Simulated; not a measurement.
**Bands of YN**

```
Y N
1.0
     0.00000    2.44836    2.44836
     2.44836    0.00000    2.44836
     2.44836    2.44836    0.00000
Y N
1 1
Direct
  0.00000 0.00000 0.00000
  0.50000 0.50000 0.50000
```

Atoms are numbered in the order listed.

Structure from Materials Project entry mp-2114 (possibly hypothetical), not relaxed further.

These are results of an electronic-structure code, DFT, r2SCAN, all-electron LAPW, scalar-relativistic, not measurements.

Settings: a Γ-centred 13×13×13 k mesh, Fermi–Dirac smearing of 0.08 eV, basis error target 0.25 meV/atom, no spin polarisation.

Points in fractions of the reciprocal vectors of this cell: Γ (0, 0, 0), X (0.5, 0, 0.5), U (0.625, 0.25, 0.625), K (0.375, 0.375, 0.75), L (0.5, 0.5, 0.5), W (0.5, 0.25, 0.75). The path joins them by straight lines in the order Γ–X–U–K–Γ–L–W–X; legs that retrace an earlier one aren't tabulated. Energies are in eV from the top of the valence band.

(1) Is there a gap, and where are the band edges?

(2) List the levels between -8 and 3.5 eV at the symmetry points.

Answers

(1) 0.58 eV, indirect from Γ to X (0.5, 0, 0.5).

(2) 
Γ: 0.00 (×3)
X: -1.53, -0.40 (×2), 0.58
U: -2.17, -1.60, -1.34, 2.86
K: -2.17, -1.60, -1.34, 2.86
L: -4.05, -2.28 (×2)
W: -2.18, -1.53 (×2)

The run behind this (2 atoms in its input) took 44 s of wall time on one thread of Arm Neoverse V1, with a peak memory of 0.49 GiB. The command was `dft run input.yaml --threads 1 --pin off --max-ram 2048MiB --backend cpu --events-out ev --progress --plain --runs-dir out`. The host was shared with other jobs. The program was a development build.
